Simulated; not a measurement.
**EuIrGe₃**

Level of theory: DFT, r²SCAN, scalar-relativistic, collinear spin; plane waves to 500 eV with PAW datasets, Γ-centred 10×10×10 mesh, 0.05 eV Gaussian smearing; PAW files: the program's generated set soft_2.

```
Eu Ge Ir
1.0
    -2.21305    2.21305    5.02439
     2.21305   -2.21305    5.02439
     2.21305    2.21305   -5.02439
Eu Ge Ir
1 3 1
Cartesian
  0.0000 0.0000 0.0211
  2.2130 0.0000 2.4467
  0.0000 2.2130 2.4467
  0.0000 0.0000 5.8827
  0.0000 0.0000 3.4982
```

The chain of runs began from a structure of the Materials Project database, expanded in volume; all values here are this work's own. Such entries can be computed or ordered models and not known phases.

Magnetic state: ferromagnetic, site spin moments Eu 6.74 μB.

Q: Which orbitals carry the states at the Fermi level, and how many states are there?

A: Within 0.1 eV of it: Eu 4f 42 %, Ge 4p 27 %, Ir 5d 14 % (shares among the projected shells). The Fermi level sits on a steep edge: the density of states is 3.3, 2.1 and 1.8 states/eV per cell at −0.1, 0 and +0.1 eV.

Density of states (tetrahedra, averaged over 0.4 eV; states/eV per cell of 5 atoms; energy in eV from the Fermi level; projections on Löwdin-orthogonalised atomic orbitals, summed over sites):

```
    E  total  Ge 4p  Eu 4f up  Ir 5d up  Ir 5d down  Eu 5d up
-6.45    0.0    0.0       0.0       0.0         0.0       0.0
-6.05    0.4    0.2       0.0       0.0         0.0       0.0
-5.65    0.7    0.4       0.0       0.1         0.1       0.0
-5.25    1.3    0.7       0.0       0.2         0.2       0.0
-4.85    3.6    1.8       0.0       0.7         0.7       0.1
-4.45    4.5    1.9       0.0       1.0         1.1       0.1
-4.05    4.1    1.7       0.0       1.0         1.0       0.1
-3.65    3.4    1.1       0.0       0.9         0.9       0.1
-3.25    1.9    0.5       0.0       0.6         0.6       0.0
-2.85    4.4    1.0       0.0       1.5         1.5       0.1
-2.45    4.3    1.3       0.0       1.1         1.2       0.2
-2.05    3.5    1.4       0.0       0.7         0.7       0.2
-1.65    2.9    1.1       0.1       0.5         0.5       0.2
-1.25    2.8    1.1       0.2       0.4         0.4       0.2
-0.85    3.1    1.2       0.5       0.3         0.4       0.2
-0.45   15.6    0.8      13.7       0.3         0.3       0.1
-0.05    4.1    0.7       2.5       0.2         0.2       0.2
 0.35    1.6    0.7       0.2       0.2         0.1       0.1
 0.75    1.4    0.7       0.1       0.1         0.2       0.1
 1.15    1.6    0.8       0.0       0.2         0.1       0.1
 1.55    0.9    0.4       0.0       0.1         0.1       0.1
 1.95    1.5    0.6       0.0       0.1         0.1       0.3
 2.35    3.0    1.0       0.0       0.3         0.2       0.6
 2.75    2.7    0.8       0.0       0.2         0.2       0.5
 3.15    3.4    1.1       0.0       0.2         0.2       0.8
 3.55    4.5    1.6       0.0       0.2         0.2       0.8
 3.95    3.8    1.3       0.0       0.1         0.1       0.9
```

Without a U the 4f levels of Eu lie too near the Fermi level, so their share of the states there, and what hangs on it, is overstated. Spin–orbit coupling, which matters for such heavy elements, is left out. The run wasn't fully tested for a lower electronic state. Site moments are of spin, integrated over atomic spheres. Only parallel moments were tried, so the real magnetic order may be another.

The run behind this (5 atoms in its input, 2 SCF iterations) needed 4.8 min on 4 threads of Arm Neoverse V1, with a peak memory of 2.4 GiB. Command: `dft run input.yaml --threads 4 --pin off --max-ram 7168MiB --backend cpu --events-out ev --progress --plain --runs-dir out`. The host was shared with other jobs. The program was a development build.
